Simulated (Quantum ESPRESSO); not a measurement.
Runs of Quantum ESPRESSO 7.5 on MnBr2. Symmetry: P-3m1, No. 164, trigonal system. Conventional cell: a = 3.820 Å, b = 3.820 Å, c = 6.190 Å, α = 90.00°, β = 90.00°, γ = 120.00°. Around Br (site symmetry 3m) lie 3 Mn at 2.69 Å. Mn (site symmetry -3m) has 6 Br at 2.69 Å as nearest neighbours. 

```csv
task,level,potentials or basis,cell,k mesh,form of the LDA correlation,mesh quality,gap on the mesh (eV),pressure (GPa),moment (μB),largest force (eV/Å)
phonons,LDA,GBRV 1.5 LDA,relaxed,"4 × 4 × 2, shifted",PZ81,coarse,-,0.0,5.00,-
single point,PBEsol,GBRV 1.5 PBEsol,as given,8 × 8 × 5,-,not flagged,(b),(a),5.00,0.39
dielectric tensor,LDA,GBRV 1.5 LDA,as given,"4 × 4 × 2, shifted",PZ81,coarse,-,-3.5,5.00,0.54
dielectric tensor,PBEsol,GBRV 1.5 PBEsol,as given,"4 × 4 × 2, shifted",-,coarse,-,-1.3,5.00,0.39
band structure,LDA,GBRV 1.5 LDA,as given,8 × 8 × 5,PZ81,not flagged,1.11,-3.6,5.00,0.54
phonons,PBEsol,GBRV 1.5 PBEsol,relaxed,"4 × 4 × 2, shifted",-,coarse,-,-0.1,5.00,-
```

Alike in all rows: spin collinear, ferromagnetic start; cutoff (eV) 612; smearing fermi-dirac 0.05 eV.

Task: Estimate the missing entries.

Result: (a) -1.4; (b) 1.40.

Caveats: some runs use coarse meshes; the cell's inner coordinates are idealised or old, which leaves forces on the atoms (some runs); this functional lacks dispersion, which binds the layers, so the pressure and a relaxed spacing across them are unreliable (some runs); the layers were relaxed without a dispersion term, so their spacing and the soft interlayer modes are unreliable (some runs); an odd mesh through Γ misses points on the zone boundary, where band edges often lie (some runs); the cell is more than 3 GPa from zero pressure, which shifts response properties (some runs); some levels on the path didn't converge (some runs).

A k mesh can miss the band edges, and the runs leave out spin-orbit coupling on Br.

Not every run made on this cell is shown here.

Time and hardware: 6 timed runs behind this needed 56 s to 26 min of wall time each (median 6.6 min), on 1 to 2 threads or MPI ranks of various Arm Neoverse and Intel Xeon processors. Of these: PBEsol single point (3 atoms), 56 s on 2 MPI ranks; LDA band structure (3 atoms), 1.7 min on 2 MPI ranks; PBEsol phonon run, 14 min on one thread; LDA phonon run, 26 min on one thread. Each time covers all that its run computed. The hosts were shared with other jobs.
